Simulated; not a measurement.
Crystal: TaNi3.

```
Ta Ni
1.0
    -1.81350    1.81350    3.72750
     1.81350   -1.81350    3.72750
     1.81350    1.81350   -3.72750
Ta Ni
1 3
Direct
  0.00000 0.00000 0.00000
  0.50000 0.50000 0.00000
  0.25000 0.75000 0.50000
  0.75000 0.25000 0.50000
```

Base run:

```yaml
Program: an electronic-structure code
Functional: LDA
Potentials_or_basis: all-electron LAPW, scalar-relativistic
Cutoff: 293 eV (chosen from the basis error)
Basis_error_allowed: 0.002 eV/atom
k_mesh: 10 × 10 × 10
Occupations: fermi-dirac, width 0.05 eV
Spin: collinear spin, ferromagnetic start
Starting_moments: "[0.0, 1.0, 1.0, 1.0] μB"
```

Its results: pressure -13.6 GPa; net moment 0.00 μB per cell.

The run is repeated on the same cell with these changes: functional from LDA to PBEsol. What comes out?

Pressure -6.7 GPa; net moment 0.00 μB per cell.

PBEsol binds less tightly than LDA, so the same cell stands under more pressure.

Caveats: the starting moments weren't kept.

Wall time of the runs with 4 atoms in the input: LDA band structure, 87 s; PBEsol band structure, 87 s. They ran on 4 threads of Arm Neoverse V2. This isn't a like-for-like benchmark. The hosts were shared, and the program was a development build.
